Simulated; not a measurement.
Runs of the program on NbTe2. Symmetry: P-3m1, No. 164, trigonal system. The conventional cell has a = 3.720 Å, b = 3.720 Å, c = 7.148 Å, α = 90.00°, β = 90.00°, γ = 120.00°. Te (site symmetry 3m) is surrounded by 3 Nb at 2.81 Å. Nb (site symmetry -3m) is surrounded by 6 Te at 2.81 Å. Measurements of this composition are mostly on another form, of space group No. 12.

```tsv
task	level	spin	cell	k mesh	smearing	points for each segment of the path	gap on the mesh (eV)	pressure (GPa)	relaxed volume (Å³/atom)	largest force (eV/Å)
band structure	LDA	SOC, no magnetisation	as given	6 × 6 × 3	fermi-dirac 0.05 eV	14	none	-5.0	-	(b)
band structure	PBE	SOC, no magnetisation	as given	6 × 6 × 3	fermi-dirac 0.05 eV	14	none	-0.2	-	0.11
single point	PBE	off	as given	8 × 8 × 4	gaussian 0.015 eV	-	none	-0.4	-	0.09
band structure	PBEsol	off	as given	8 × 8 × 4	fermi-dirac 0.05 eV	14	none	(a)	-	(c)
relaxation of cell and atoms	PBEsol	off	relaxed	8 × 8 × 4	fermi-dirac 0.05 eV	-	none	0.0	25.59	-
relaxation of cell and atoms	LDA	off	relaxed	8 × 8 × 4	fermi-dirac 0.05 eV	-	none	0.0	24.86	-
band structure	LDA	off	as given	8 × 8 × 4	fermi-dirac 0.05 eV	14	none	-5.1	-	0.31
single point	PBE	off	as given	8 × 8 × 4	gaussian 0.014 eV	-	none	-0.4	-	0.09
```

Alike in all rows: potentials or basis built-in PAW; cutoff (eV) 420.

Task: Estimate the missing entries.

Result: (a) -3.5; (b) 0.30; (c) 0.13.

Caveats: the PAW data sets come from PBE, with cores solved anew for the run's functional, which leaves a small shift of forces and pressure (some runs); this functional lacks dispersion, which binds the layers, so the pressure and a relaxed spacing across them are unreliable (some runs); spin-orbit coupling is left out, which moves the levels of the heavy elements (some runs); the plane-wave basis is chosen anew once the cell has moved, so the energies of steps on either side of that aren't comparable (some runs).

A k mesh can miss the band edges, and rows without SOC leave out spin-orbit coupling on Nb, Te.

A gap of «none» marks a metal or a gap under the smearing width.

Wall time of the runs with 3 atoms in the input: PBE single point (2 runs), 9.1 to 9.9 s each; PBEsol band structure, 22 s; LDA band structure, 25 s; LDA cell relaxation, 78 s; PBEsol cell relaxation, 90 s; PBE band structure with spin-orbit coupling, 3.2 min; LDA band structure with spin-orbit coupling, 3.5 min. They ran on 2 threads of AMD EPYC (Zen 3). Launch command: `dft run input.yaml --threads 2 --pin off --max-ram 5632MiB --backend cpu --events-out ev --progress --plain --runs-dir out`. The times give a sense of scale, and aren't a controlled comparison. The hosts were shared, so the times are rough. The program was a development build.
